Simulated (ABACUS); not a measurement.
Runs of ABACUS 3.10.1 on SiOs. The structure is cubic, space group Pm-3m (No. 221). The conventional cell has a = 2.938 Å, b = 2.938 Å, c = 2.938 Å, α = 90.00°, β = 90.00°, γ = 90.00°. Os (site symmetry m-3m) is surrounded by 8 Si at 2.54 Å. Si (site symmetry m-3m) has 8 Os at 2.54 Å as nearest neighbours. The cell comes from a database or a generator and needn't be the stable form of this composition.

```csv
task,potentials or basis,cell,gap on the mesh (eV),pressure (GPa),V0 of scaled cells (Å³/atom),B0 (GPa)
equation of state,"PseudoDojo NC SR 0.4.1 PBE standard, TZDP LCAO (the cutoffs set its grid)",as given,-,-,(a),288
single point,"PseudoDojo NC SR 0.4.1 PBE standard, DZP LCAO (the cutoffs set its grid)",as given,none,8.0,-,-
single point,"PseudoDojo NC SR 0.4.1 PBE standard, TZDP LCAO (the cutoffs set its grid)",as given,none,6.7,-,-
equation of state,"PseudoDojo NC SR 0.4.1 PBE standard, DZP LCAO (the cutoffs set its grid)",as given,-,-,(b),276
single point,"PseudoDojo NC SR 0.4.1 PBE standard, DZP LCAO (the cutoffs set its grid)","atoms moved at random, drawn with an rms of 0.05 Å",none,8.7,-,-
```

Alike in all rows: level PBE; no spin polarisation; k mesh 9 × 9 × 9; cutoff (eV) 1361; smearing fermi-dirac 0.05 eV.

**Question.** Fill in the values left out.

**Answer.** (a) 12.96; (b) 13.03.

Caveats: the atomic orbitals were generated for these runs and aren't a published set; the basis of atomic orbitals isn't converged, which shifts pressures, moduli and gaps.

A k mesh can miss the band edges, and the runs leave out spin-orbit coupling on Os.

A gap of «none» marks a metal or a gap under the smearing width.

Wall-clock times with 2 atoms in the input: PBE single point (3 runs), 3.8 to 8.8 s each; PBE equation of state (2 runs), 27 to 51 s each. They ran on 4 MPI ranks of AMD EPYC 7B13 (Zen 3). Launch command: `OMP_NUM_THREADS=1 mpirun -np 4 abacus > log`. Each time covers all that its run computed. The hosts were shared with other jobs.
